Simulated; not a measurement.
## Al3Cu: a fit and a missing row

Al3Cu, P4/mmm, a = 2.803 Å, c = 7.676 Å. The structure is a Materials Project entry; whether it is the stable form wasn't checked. The program: PBE, PAW, 420 eV, Γ-centred 16×16×6 mesh on 4 atoms, Gaussian smearing 0.10 eV; no spin polarisation. Shape and atoms are relaxed at each volume; pressure is positive in compression.

| V (Å³/atom) | P (GPa) |
| --- | --- |
| 13.267 | 15.87 |
| 13.720 | 10.87 |
| 14.172 | 6.63 |
| 14.624 | 3.05 |
| 15.077 | 0.02 |
| 15.529 | -2.54 |
| 15.981 | ? |
| 16.584 | -7.00 |

Task: Take V0 = 15.077 Å³/atom, count pressures from its P0 = 0.02 GPa, fit the third-order Birch–Murnaghan form to the other rows, and predict the missing pressure.

Result: With the Eulerian strain f = ½[(V0/V)^(2/3) − 1] and y = (P − P0)/[3f(1 + 2f)^(5/2)], the form is the line y = B0 + 1.5 B0 (B0′ − 4) f. Rows (f, y): 0.04450, 95.9; 0.03245, 95.2; 0.02107, 94.3; 0.01027, 93.5; -0.00975, 91.9; -0.03077, 89.1. Means f = 0.01129, y = 93.317; Σ(Δf)² = 0.003859, ΣΔfΔy = 0.3422; the slope is their ratio. y = 92.31 + 88.68 f GPa, so B0 = 92.3 GPa and B0′ = 4 + 2 × (88.68)/(3 × 92.31) = 4.64. At V = 15.981, f = -0.01904, y = 90.62 and P = -4.68 GPa. The run gave -4.68 GPa, the same to the digits shown.

The compound stiffens steadily under compression. Squeezing the electron gas raises its kinetic energy and increases the overlap repulsion between ion cores, while expansion weakens the metallic cohesion. A bulk modulus of 92.3 GPa lies between those of elemental Al and Cu and nearer to Al, as expected for an Al-rich metal.

The recovered pressure of -4.68 GPa shows that the fit interpolates well, but the exact match is partly fortunate. The y values bend slightly below the line at both ends of the range and lie above it near equilibrium. The missing volume falls between two expanded rows where the deviation changes sign, so the error there nearly vanishes. This curvature suggests a small higher-order strain term, which makes B0′ = 4.64 more dependent on the fitted range than B0 is. The equation of state is therefore a sound summary within the sampled volumes, but the agreement at one interior point doesn't validate extrapolation to stronger compression or towards tensile failure.

Wall-clock times with 4 atoms in the input, where recorded: PBE fixed-volume relaxation (7 runs), 19 to 23 s each on one thread of Intel Xeon 6975P-C (Granite Rapids); PBE cell relaxation, 27 s on 2 threads of Arm Neoverse V1. Launch command of the longest: `dft run input.yaml --threads 2 --pin off --max-ram 5120MiB --backend cpu --events-out ev --progress --plain --runs-dir out`. The times give a sense of scale, and aren't a controlled comparison. The hosts were shared, so the times are rough. The program was a development build.
